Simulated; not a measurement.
## BaAlGeH: pressure and gap against volume

A database entry relaxed whole under r2SCAN (P3m1):

```
Ba Al Ge H
1.0
     4.34566    0.00000    0.00000
    -2.17283    3.76345    0.00000
     0.00000    0.00000    5.26081
Ba Al Ge H
1 1 1 1
Direct
  0.00000 0.00000 0.00145
  0.66667 0.33333 0.54115
  0.33333 0.66667 0.45411
  0.66667 0.33333 0.86818
```

The cell was scaled uniformly, its shape held, and the atoms relaxed at each volume with plane-wave PAW DFT (r2SCAN, 500 eV, 6×6×6 Γ-centred mesh, fermi-dirac occupations of width 0.020 eV; no spin, no spin-orbit coupling). One row is withheld.

```tsv
volume (Å³/atom)	energy over the lowest (meV/atom)	pressure (GPa)	gap over mesh and path (eV)
20.219	14.2	3.71	1.104
20.649	6.1	2.34	1.084
21.080	1.5	1.11	1.069
21.510	0.0	0.00	1.052
21.940	?	?	?
22.370	5.3	-1.90	1.020
22.800	11.5	-2.70	1.003
```

Q: Fit the pressures of the other rows to the third-order Birch-Murnaghan form.

A: With f = [(V₀/V)^(2/3) − 1]/2 and P = 3B₀f(1 + 2f)^(5/2)[1 + 3(B₀′ − 4)f/2], least squares gives V₀ = 21.51 Å³ an atom, B₀ = 52.5 GPa and B₀′ = 4.3; the rows miss the fit by less than 0.01 GPa. The slope of the energies differs from these pressures by less than 0.05 GPa.

Q: How does the gap move with volume?

A: A parabola in ln(V/V₀) through the other rows has the slope dE_g/d ln V = -0.8 eV at V₀, so by B₀ the gap moves by +16 meV a GPa at this fixed shape: it widens under pressure.

Q: What does the withheld row hold?

A: The fit gives -1.00 GPa at 21.940 Å³; the run gave -1.00 GPa and 1.4 meV an atom. Its gap is 1.033 eV, against 1.035 eV from the parabola.

Caveats: the shape of the cell was held, so B₀ is an upper bound where the axes differ in stiffness; 0 K, fixed nuclei; the symmetry was kept, and this need not be the phase that is stable at 0 K; one mesh for all volumes; r2SCAN gaps lie as a rule under measured ones; the slope of the gap can be off by tens of per cent, more where shallow d levels or spin-orbit coupling act on the edges; pressure is positive in compression.

Timing: 8 timed runs behind this (inputs of 4 atoms) needed 17 to 35 s of wall time each (median 30 s), on 2 threads of Intel Xeon Platinum 8488C (Sapphire Rapids). Launch command: `dft run input.yaml --threads 2 --pin off --max-ram 5632MiB --backend cpu --events-out ev --progress --plain --runs-dir out`. The hosts were shared with other jobs. The program was a development build.
